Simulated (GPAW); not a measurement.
## Equation of state of Ti3Sn under PBEsol

```yaml
crystal:
  lattice:
    - [0.00000, 3.30520, 3.30520]
    - [3.30520, 0.00000, 3.30520]
    - [3.30520, 3.30520, 0.00000]
  atoms:
    - { symbol: Sn, position: [0.50000, 0.50000, 0.50000] }
    - { symbol: Ti, position: [0.00000, 0.00000, 0.00000] }
    - { symbol: Ti, position: [0.25000, 0.25000, 0.25000] }
    - { symbol: Ti, position: [0.75000, 0.75000, 0.75000] }
```

Measurements of this composition are mostly on another form, of space group No. 194.

The cell was scaled at fixed shape and fractions and run with GPAW, PAW data sets generated for this functional, cutoff 600 eV; PBEsol, k mesh 7 × 7 × 7 on the cell of 4 atoms, fermi-dirac occupations of 0.05 eV, no spin polarisation, no spin-orbit coupling. Energies are those that the program minimises, any entropy of the smearing included. For a metal such a mesh isn't converged to the digits shown.

| V (Å³/atom) | energy over the lowest row (meV/atom) |
| --- | --- |
| 16.9704 | 2.25 |
| 17.3314 | 0.00 |
| 17.6925 | 3.55 |
| 18.0536 | 12.29 |
| 18.4146 | 25.81 |
| 18.7757 | ? |
| 19.1368 | 64.97 |

Q: Fit the third-order Birch-Murnaghan form, give V0, B0 and B′, and predict the energy left open.

A: With y = (V0/V)^(2/3), E = E0 + (9 V0 B0/16) [(y - 1)³ B′ + (y - 1)² (6 - 4y)]. Least squares through the rows shown give V0 = 17.2853 Å³/atom, E0 = -0.06 meV, B0 = 125.1 GPa (1 eV/Å³ = 160.218 GPa) and B′ = 4.14, with a largest miss of 0.03 meV. At V = 18.7757 the form with these constants gives 43.47 meV; the run gave 43.51 meV an atom.

Run time: the PBEsol equation of state behind this (4 atoms in its input) took 5.3 min of wall time on one thread of Arm Neoverse V2. The host was shared, so the time is rough.
